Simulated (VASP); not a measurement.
# GaAgS2 (I-42d) in VASP: further runs

Runs on GaAgS2. Level: PBE. Tasks: single point.

Program: VASP 6.6.1. These are calculated values, not measurements. Logs are shortened: lines on timing, memory, paths and dates and some standing lists are left out, and cuts for length are marked.

## Step 1: Starting point

It takes space group I-42d (No. 122, tetragonal). Conventional cell: a = 5.754 Å, b = 5.754 Å, c = 10.295 Å, α = 90.00°, β = 90.00°, γ = 90.00°. Around S (site symmetry 2) lie 2 Ga at 2.24 Å. Ag (site symmetry -4) has 4 S at 2.60 Å as nearest neighbours. Ga (site symmetry -4) has 4 S at 2.24 Å as nearest neighbours.

## Step 2: Single point, PBE

run.py

```python
from ase.calculators.vasp import Vasp
from ase.dft.bandgap import bandgap
from ase.io import read

atoms = read('GaAgS2.cif', primitive_cell=True, subtrans_included=False)
calc = Vasp(
    directory='calc',
    xc='pbe',
    pp='PBE',
    setups='recommended',
    pp_version='54',
    prec='Accurate',
    encut=520,
    ediff=1e-07,
    ismear=0,
    sigma=0.02,
    lreal=False,
    lasph=True,
    nelm=100,
    algo='Fast',
    isif=2,
    lwave=False,
    lcharg=False,
    kpts=[7, 7, 7],
    gamma=True,
    nbands=46,
)
atoms.calc = calc

print('energy (eV):', atoms.get_potential_energy())
print('free energy (eV):', atoms.get_potential_energy(force_consistent=True))
print('forces (eV/A):')
print(atoms.get_forces())
print('stress (eV/A^3, Voigt):', atoms.get_stress())
print('Fermi level (eV):', calc.get_fermi_level())
gap, top, bottom = bandgap(calc)
print('band gap (eV):', gap, 'from (spin, k, band)', top, 'to', bottom)
```

GaAgS2.cif

```cif
data_GaAgS2
_cell_length_a 5.75400000
_cell_length_b 5.75400000
_cell_length_c 10.29500000
_cell_angle_alpha 90.00000000
_cell_angle_beta 90.00000000
_cell_angle_gamma 90.00000000
_space_group_name_H-M_alt 'I-42d'
_space_group_name_Hall 'I -4 2bw'
_space_group_IT_number 122
loop_
_space_group_symop_operation_xyz
'x,y,z'
'y,-x,-z'
'-x,-y,z'
'-y,x,-z'
'x,-y+1/2,-z+1/4'
'y,x+1/2,z+1/4'
'-x,y+1/2,-z+1/4'
'-y,-x+1/2,z+1/4'
'x+1/2,y+1/2,z+1/2'
'y+1/2,-x+1/2,-z+1/2'
'-x+1/2,-y+1/2,z+1/2'
'-y+1/2,x+1/2,-z+1/2'
'x+1/2,-y,-z+3/4'
'y+1/2,x,z+3/4'
'-x+1/2,y,-z+3/4'
'-y+1/2,-x,z+3/4'
loop_
_atom_site_label
_atom_site_type_symbol
_atom_site_symmetry_multiplicity
_atom_site_Wyckoff_symbol
_atom_site_fract_x
_atom_site_fract_y
_atom_site_fract_z
_atom_site_occupancy
Ag1 Ag 4 a 0.0000000000 0.5000000000 0.2500000000 1
Ga1 Ga 4 b 0.5000000000 0.0000000000 0.2500000000 1
S1 S 8 d 0.2500000000 0.8040000000 0.3750000000 1
```

Potentials or basis: VASP PAW PBE potentials, release 54 (S, Ag, Ga_d).

Launch:

```
python run.py
```

Standard output:

```text
energy (eV): -31.54732555
free energy (eV): -31.54732555
forces (eV/A):
[[-0.         -1.06378705  0.        ]
 [ 0.          1.06378705 -0.        ]
 [-0.          0.          0.        ]
 [ 0.         -0.          0.        ]
 [-0.          0.         -0.        ]
 [ 0.         -0.          0.        ]
 [ 1.06378705  0.         -0.        ]
 [-1.06378705 -0.          0.        ]]
stress (eV/A^3, Voigt): [-0.02454047 -0.02454047 -0.02482551 -0.         -0.         -0.        ]
Fermi level (eV): 3.97671077
band gap (eV): 1.3988999999999998 from (spin, k, band) (0, np.int64(0), np.int64(35)) to (0, np.int64(0), np.int64(36))
```

OUTCAR:

```text
ENCUT = 520.000000
   EDIFF = 1.00e-07
   GGA = PE
   PREC = Accurate
   ISIF = 2
   ISMEAR = 0
   NELM = 100
   LASPH = .TRUE.
   LREAL = .FALSE.

 ion  position               nearest neighbor table
   1  0.179  0.625  0.054-   7 2.24   8 2.24   6 2.60   5 2.60
   2  0.571  0.125  0.946-   7 2.24   8 2.24   5 2.60   6 2.60
   3  0.875  0.821  0.446-   7 2.24   8 2.24   6 2.60   5 2.60
   4  0.375  0.429  0.554-   7 2.24   8 2.24   5 2.60   6 2.60
   5  0.750  0.250  0.500-   1 2.60   3 2.60   4 2.60   2 2.60
   6  0.000  0.000  0.000-   4 2.60   1 2.60   2 2.60   3 2.60
   7  0.250  0.750  0.500-   1 2.24   2 2.24   3 2.24   4 2.24
   8  0.500  0.500  0.000-   1 2.24   2 2.24   3 2.24   4 2.24

  LATTYP: Found a body centered tetragonal cell.
 ALAT       =     5.7540000000
 C/A-ratio  =     1.7891901286

  Lattice vectors:

 A1 = (  -2.8770000000,   2.8770000000,   5.1475000000)
 A2 = (   2.8770000000,  -2.8770000000,   5.1475000000)
 A3 = (   2.8770000000,   2.8770000000,  -5.1475000000)

Analysis of symmetry for initial positions (statically):
=====================================================================
 Subroutine PRICEL returns:
 Original cell was already a primitive cell.

 Routine SETGRP: Setting up the symmetry group for a
 body centered tetragonal supercell.

 Subroutine GETGRP returns: Found  8 space group operations
 (whereof  4 operations were pure point group operations)
 out of a pool of 16 trial point group operations.

The static configuration has the point symmetry S_4 .
 The point group associated with its full space group is D_2d.

Analysis of symmetry for dynamics (positions and initial velocities):
[... 158 lines left out ...]
  energy-cutoff  :      520.00
  volume of cell :      170.43
 maximum number of plane-waves:      4609
 NGX is ok and might be reduce to    50
   NGX = 25   NGY = 25   NGZ = 25

 number of electron      72.0000007 magnetization

 Free energy of the ion-electron system (eV)
  ---------------------------------------------------
  ext. energy  EPLUGINS =         0.00000000
  ---------------------------------------------------
  free energy    TOTEN  =       -31.54732555 eV

  energy without entropy =      -31.54732555  energy(sigma->0) =      -31.54732555

 E-fermi :   3.9767     XC(G=0):  -9.6903

 val. band max:        3.8933618776   @ k =   0.0000   0.0000   0.0000
 cond. band min:       5.2922823495   @ k =   0.0000   0.0000   0.0000
 fundamental gap:      1.3989204719
 Fermi energy:         3.9767107739

 k-point     1 :       0.0000    0.0000    0.0000
  band No.  band energies     occupation
      1     -10.9690      2.00000
      2     -10.9690      2.00000
      3     -10.9650      2.00000
      4     -10.7313      2.00000
      5     -10.7122      2.00000
      6     -10.7122      2.00000
[... 1165 lines left out ...]
     45      10.3863      0.00000
     46      10.6454      0.00000

 [... further k-points ...]

------------------------ aborting loop because EDIFF is reached ----------------------------------------

  FORCE on cell =-STRESS in cart. coord.  units (eV):
  Direction    XX          YY          ZZ          XY          YZ          ZX
  --------------------------------------------------------------------------------------
  -------------------------------------------------------------------------------------
  Total        4.1823338      4.1823338      4.2309119      0.0000000      0.0000000      0.0000000
  in kB       39.3181616     39.3181616     39.7748444      0.0000000      0.0000000      0.0000000
  external PRESSURE =      39.4703892 kB  Pullay stress =       0.0000000 kB

 VOLUME and BASIS-vectors are now :
 -----------------------------------------------------------------------------
  energy-cutoff  :      520.00
  volume of cell :      170.43
      direct lattice vectors                 reciprocal lattice vectors
    -2.877000000  2.877000000  5.147500000     0.000000000  0.173792145  0.097134531
     2.877000000 -2.877000000  5.147500000     0.173792145  0.000000000  0.097134531
     2.877000000  2.877000000 -5.147500000     0.173792145  0.173792145  0.000000000

 POSITION                                       TOTAL-FORCE (eV/Angst)
 -----------------------------------------------------------------------------------
      1.43850     -1.12778      3.86062        -0.000000     -1.063787      0.000000
      1.43850      4.00478     -1.28687         0.000000      1.063787     -0.000000
      1.12778      1.43850      6.43437         1.063787      0.000000     -0.000000
      1.74922      1.43850      1.28687        -1.063787     -0.000000      0.000000
     -0.00000      2.87700      2.57375        -0.000000      0.000000      0.000000
      0.00000      0.00000      0.00000         0.000000     -0.000000      0.000000
      2.87700     -0.00000      2.57375        -0.000000      0.000000     -0.000000
      0.00000      0.00000      5.14750         0.000000     -0.000000      0.000000
 -----------------------------------------------------------------------------------
    total drift:                                0.000009      0.000009      0.000010

  FREE ENERGIE OF THE ION-ELECTRON SYSTEM (eV)
  ---------------------------------------------------
  free  energy   TOTEN  =       -31.5473255474 eV

  energy  without entropy=      -31.5473255474  energy(sigma->0) =      -31.54732555
```

INCAR:

```text
ENCUT = 520.000000
SIGMA = 0.020000
EDIFF = 1.00e-07
ALGO = Fast
GGA = PE
PREC = Accurate
ISIF = 2
ISMEAR = 0
NBANDS = 46
NELM = 100
LASPH = .TRUE.
LCHARG = .FALSE.
LWAVE = .FALSE.
LREAL = .FALSE.
```

Wall time 7.3 min (1 thread of Intel Xeon Platinum 8488C (Sapphire Rapids), shared host); peak memory 0.52 GiB.

Results:

* Free energy: -31.5473 eV
* Pressure: 3.9 GPa
* Largest force: 1.064 eV/Å
* Band gap on the k mesh: 1.40 eV, direct

Forces in eV/Å, atoms in the order of the input:
```
S    0.000 -1.064  0.000
S    0.000  1.064  0.000
Ag   0.000  0.000  0.000
Ag   0.000  0.000  0.000
Ga   0.000  0.000  0.000
Ga   0.000  0.000  0.000
S    1.064  0.000  0.000
S   -1.064  0.000  0.000
```

Caveat: forces of over 1 eV/Å show positions far from the minimum, so gaps and moduli don't describe the material at rest.

## Step 3: Single point, PBE

INCAR

```
SYSTEM = GaAgS2
PREC = Accurate ; ENCUT = 520
EDIFF = 1E-7 ; ISMEAR = 0
SIGMA = 0.05 ; LREAL = .False.
LASPH = .True. ; NELM = 100
ALGO = Normal ; ISIF = 2
LWAVE = .False. ; LCHARG = .True.
GGA = PE ; LELF = .True.
LVHAR = .True.
```

KPOINTS

```
Automatic mesh
0
Gamma
  7 7 7
  0 0 0
```

POSCAR

```
GaAgS2
6.5613
   -0.438480179233      0.438480179233      0.784524408273
    0.438480179233     -0.438480179233      0.784524408273
    0.438480179233      0.438480179233     -0.784524408273
Ag Ga S
2 2 4
Direct
    0.7500000000      0.2500000000      0.5000000000
    0.0000000000      0.0000000000      0.0000000000
    0.2500000000      0.7500000000      0.5000000000
    0.5000000000      0.5000000000      0.0000000000
    0.1790000000      0.6250000000      0.0540000000
    0.8750000000      0.8210000000      0.4460000000
    0.5710000000      0.1250000000      0.9460000000
    0.3750000000      0.4290000000      0.5540000000
```

Potentials or basis: VASP PAW PBE potentials, release 54 (Ag, Ga_d, S).

Launch:

```
cat potpaw_PBE.54/Ag/POTCAR potpaw_PBE.54/Ga_d/POTCAR potpaw_PBE.54/S/POTCAR > POTCAR
mpirun -np 1 vasp_std > vasp.out
```

OUTCAR:

```text
SYSTEM = GaAgS2
   PREC = Accurate
   ENCUT = 520
   EDIFF = 1E-7
   ISMEAR = 0
   LREAL = .False.
   LASPH = .True.
   NELM = 100
   ISIF = 2
   GGA = PE

 ion  position               nearest neighbor table
   1  0.750  0.250  0.500-   6 2.60   8 2.60   7 2.60   5 2.60
   2  0.000  0.000  0.000-   5 2.60   7 2.60   6 2.60   8 2.60
   3  0.250  0.750  0.500-   5 2.24   6 2.24   7 2.24   8 2.24
   4  0.500  0.500  0.000-   8 2.24   6 2.24   7 2.24   5 2.24
   5  0.179  0.625  0.054-   3 2.24   4 2.24   2 2.60   1 2.60
   6  0.875  0.821  0.446-   3 2.24   4 2.24   1 2.60   2 2.60
   7  0.571  0.125  0.946-   3 2.24   4 2.24   2 2.60   1 2.60
   8  0.375  0.429  0.554-   4 2.24   3 2.24   1 2.60   2 2.60

  LATTYP: Found a body centered tetragonal cell.
 ALAT       =     5.7540000000
 C/A-ratio  =     1.7891901286

  Lattice vectors:

 A1 = (  -2.8770000000,   2.8770000000,   5.1475000000)
 A2 = (   2.8770000000,  -2.8770000000,   5.1475000000)
 A3 = (   2.8770000000,   2.8770000000,  -5.1475000000)

Analysis of symmetry for initial positions (statically):
=====================================================================
 Subroutine PRICEL returns:
 Original cell was already a primitive cell.

 Routine SETGRP: Setting up the symmetry group for a
 body centered tetragonal supercell.

 Subroutine GETGRP returns: Found  8 space group operations
 (whereof  4 operations were pure point group operations)
 out of a pool of 16 trial point group operations.

The static configuration has the point symmetry S_4 .
 The point group associated with its full space group is D_2d.

Analysis of symmetry for dynamics (positions and initial velocities):
=====================================================================
 Subroutine PRICEL returns:
 Original cell was already a primitive cell.
[... 144 lines left out ...]
  Thomas-Fermi vector in A             =   2.363328
   LORBIT       =      0    0 simple, 1 ext, 2 COOP (PROOUT), +10 PAW based schemes
   GGA     = PE    functional components
   LHFCALC =     F    Hartree Fock is set to
   AEXX    =    0.0000 exact exchange contribution
   IVDW    =     0    specifies the selected vdW correction
   LEPSILON=     F    determine dielectric tensor
   LRPA    =     F    only Hartree local field effects (RPA)
 non-spin polarized calculation
 Gauss-broadening in eV      SIGMA  =   0.05
  energy-cutoff  :      520.00
  volume of cell :      170.43
 maximum number of plane-waves:      4609
 NGX is ok and might be reduce to    50
   NGX = 25   NGY = 25   NGZ = 25

 number of electron      72.0000007 magnetization

 Free energy of the ion-electron system (eV)
  ---------------------------------------------------
  ext. energy  EPLUGINS =         0.00000000
  ---------------------------------------------------
  free energy    TOTEN  =       -31.54732580 eV

  energy without entropy =      -31.54732580  energy(sigma->0) =      -31.54732580

 E-fermi :   4.1326     XC(G=0):  -9.6903

 val. band max:        3.8933612886   @ k =   0.0000   0.0000   0.0000
 cond. band min:       5.2922845426   @ k =   0.0000   0.0000   0.0000
 fundamental gap:      1.3989232540
 Fermi energy:         4.1325549856

 k-point     1 :       0.0000    0.0000    0.0000
  band No.  band energies     occupation
      1     -10.9690      2.00000
      2     -10.9690      2.00000
      3     -10.9650      2.00000
      4     -10.7312      2.00000
      5     -10.7121      2.00000
      6     -10.7121      2.00000
[... 1093 lines left out ...]
     42       9.1548      0.00000
     43       9.8401      0.00000

 [... further k-points ...]

------------------------ aborting loop because EDIFF is reached ----------------------------------------

  FORCE on cell =-STRESS in cart. coord.  units (eV):
  Direction    XX          YY          ZZ          XY          YZ          ZX
  --------------------------------------------------------------------------------------
  -------------------------------------------------------------------------------------
  Total        4.1806585      4.1806585      4.2296018      0.0000000      0.0000000      0.0000000
  in kB       39.3024125     39.3024125     39.7625282      0.0000000      0.0000000      0.0000000
  external PRESSURE =      39.4557844 kB  Pullay stress =       0.0000000 kB

 VOLUME and BASIS-vectors are now :
 -----------------------------------------------------------------------------
  energy-cutoff  :      520.00
  volume of cell :      170.43
      direct lattice vectors                 reciprocal lattice vectors
    -2.877000000  2.877000000  5.147500000     0.000000000  0.173792145  0.097134531
     2.877000000 -2.877000000  5.147500000     0.173792145  0.000000000  0.097134531
     2.877000000  2.877000000 -5.147500000     0.173792145  0.173792145  0.000000000

 POSITION                                       TOTAL-FORCE (eV/Angst)
 -----------------------------------------------------------------------------------
     -0.00000      2.87700      2.57375        -0.000000      0.000000      0.000000
      0.00000      0.00000      0.00000        -0.000000      0.000000      0.000000
      2.87700     -0.00000      2.57375        -0.000000      0.000000      0.000000
      0.00000      0.00000      5.14750        -0.000000      0.000000      0.000000
      1.43850     -1.12778      3.86063        -0.000000     -1.064091     -0.000000
      1.12778      1.43850      6.43438         1.064091      0.000000      0.000000
      1.43850      4.00478     -1.28688        -0.000000      1.064091      0.000000
      1.74922      1.43850      1.28688        -1.064091      0.000000     -0.000000
 -----------------------------------------------------------------------------------
    total drift:                                0.000009      0.000009      0.000010

  FREE ENERGIE OF THE ION-ELECTRON SYSTEM (eV)
  ---------------------------------------------------
  free  energy   TOTEN  =       -31.5473258021 eV

  energy  without entropy=      -31.5473258021  energy(sigma->0) =      -31.54732580
```

OSZICAR:

```text
N       E                     dE             d eps       ncg     rms          rms(c)
DAV:   1     0.693422840933E+03    0.69342E+03   -0.32726E+04  3863   0.210E+03
DAV:   2     0.666599878986E+02   -0.62676E+03   -0.60720E+03  3872   0.588E+02
DAV:   3    -0.270590184204E+02   -0.93719E+02   -0.92131E+02  4021   0.167E+02
DAV:   4    -0.328037590133E+02   -0.57447E+01   -0.57033E+01  4310   0.450E+01
DAV:   5    -0.330129404918E+02   -0.20918E+00   -0.20872E+00  4528   0.776E+00    0.145E+01
DAV:   6    -0.315561714550E+02    0.14568E+01   -0.39503E+00  4831   0.271E+01    0.105E+01
DAV:   7    -0.315466169439E+02    0.95545E-02   -0.19912E+00  4152   0.777E+00    0.445E+00
DAV:   8    -0.315470126401E+02   -0.39570E-03   -0.18708E-01  4626   0.428E+00    0.205E+00
DAV:   9    -0.315470265102E+02   -0.13870E-04   -0.27999E-02  5186   0.127E+00    0.695E-01
DAV:  10    -0.315469397292E+02    0.86781E-04   -0.22517E-03  4548   0.376E-01    0.170E-01
DAV:  11    -0.315473016652E+02   -0.36194E-03   -0.50667E-04  3769   0.128E-01    0.256E-02
DAV:  12    -0.315473217244E+02   -0.20059E-04   -0.48883E-05  4466   0.445E-02    0.163E-02
DAV:  13    -0.315473217298E+02   -0.53615E-08   -0.92241E-06  4524   0.165E-02    0.112E-02
DAV:  14    -0.315473255589E+02   -0.38291E-05   -0.82745E-06  3665   0.161E-02    0.223E-03
DAV:  15    -0.315473257279E+02   -0.16891E-06   -0.10095E-06  4324   0.109E-02    0.255E-03
DAV:  16    -0.315473258769E+02   -0.14900E-06   -0.23381E-07  2663   0.241E-03    0.264E-03
DAV:  17    -0.315473258021E+02    0.74740E-07   -0.45644E-08  2347   0.159E-03
   1 F= -.31547326E+02 E0= -.31547326E+02  d E =-.946496E-14
```

stdout:

```text
POSCAR found type information on POSCAR AgGaS
 POSCAR found :  3 types and       8 ions
 scaLAPACK will be used
 LDA part: xc-table for (Slater+PW92), standard interpolation
 POSCAR, INCAR and KPOINTS ok, starting setup
 FFT: planning ... GRIDC
 FFT: planning ... GRID_SOFT
 FFT: planning ... GRID
 WAVECAR not read
 entering main loop
```

Wall time 4.9 min (1 thread of AMD EPYC 9R45 (Zen 5), shared host); peak memory 0.48 GiB.

Results:

| Item | Value |
| --- | --- |
| Free energy | -31.5473 eV |
| Pressure | 3.9 GPa |
| Largest force | 1.064 eV/Å |
| Band gap on the k mesh | 1.40 eV, direct |

Forces on the atoms (eV/Å):
```
Ag   0.000  0.000  0.000
Ag   0.000  0.000  0.000
Ga   0.000  0.000  0.000
Ga   0.000  0.000  0.000
S    0.000 -1.064  0.000
S    1.064  0.000  0.000
S    0.000  1.064  0.000
S   -1.064  0.000  0.000
```

Caveat: forces of over 1 eV/Å show positions far from the minimum, so gaps and moduli don't describe the material at rest.

## Step 4: Single point, PBE

run.py, as its differences from that of step 2:

```diff
@@ -4,3 +4,3 @@
 
-atoms = read('GaAgS2.cif', primitive_cell=True, subtrans_included=False)
+atoms = read('POSCAR')
 calc = Vasp(
@@ -15,10 +15,12 @@
     ismear=0,
-    sigma=0.02,
+    sigma=0.05,
     lreal=False,
     lasph=True,
-    nelm=100,
-    algo='Fast',
+    nelm=80,
+    algo='Normal',
     isif=2,
     lwave=False,
-    lcharg=False,
+    lcharg=True,
+    lelf=True,
+    lvhar=True,
     kpts=[7, 7, 7],
```

POSCAR, as its differences from that of step 3:

```diff
@@ -1,6 +1,6 @@
 GaAgS2
-6.5613
-   -0.438480179233      0.438480179233      0.784524408273
-    0.438480179233     -0.438480179233      0.784524408273
-    0.438480179233      0.438480179233     -0.784524408273
+1.0
+   -2.8770000000      2.8770000000      5.1475000000
+    2.8770000000     -2.8770000000      5.1475000000
+    2.8770000000      2.8770000000     -5.1475000000
 Ag Ga S
```

Launch:

```
python run.py
```

Run time: 5.4 min. Hardware: 1 thread of AMD EPYC 9R45 (Zen 5), shared host; peak memory 0.48 GiB.

The run converged. Its results:

| Property | Result |
| --- | --- |
| Free energy | -31.5473 eV |
| Pressure | 3.9 GPa |
| Largest force | 1.064 eV/Å |
| Band gap on the k mesh | 1.40 eV, direct |

Forces in eV/Å, atoms in the order of the input:
```
Ag   0.000  0.000  0.000
Ag   0.000  0.000  0.000
Ga   0.000  0.000  0.000
Ga   0.000  0.000  0.000
S    0.000 -1.064  0.000
S    1.064  0.000  0.000
S    0.000  1.064  0.000
S   -1.064  0.000  0.000
```

Levels at points of the mesh, in eV from the valence-band top:
```
           k point  band 32  band 33  band 34  band 35  band 36  band 37  band 38  band 39  band 40  band 41
(0.00, 0.00, 0.00)    -1.61    -1.45    -0.24    -0.24     0.00     1.40     2.99     3.75     4.64     5.24
```

Caveat: forces of over 1 eV/Å show positions far from the minimum, so gaps and moduli don't describe the material at rest.
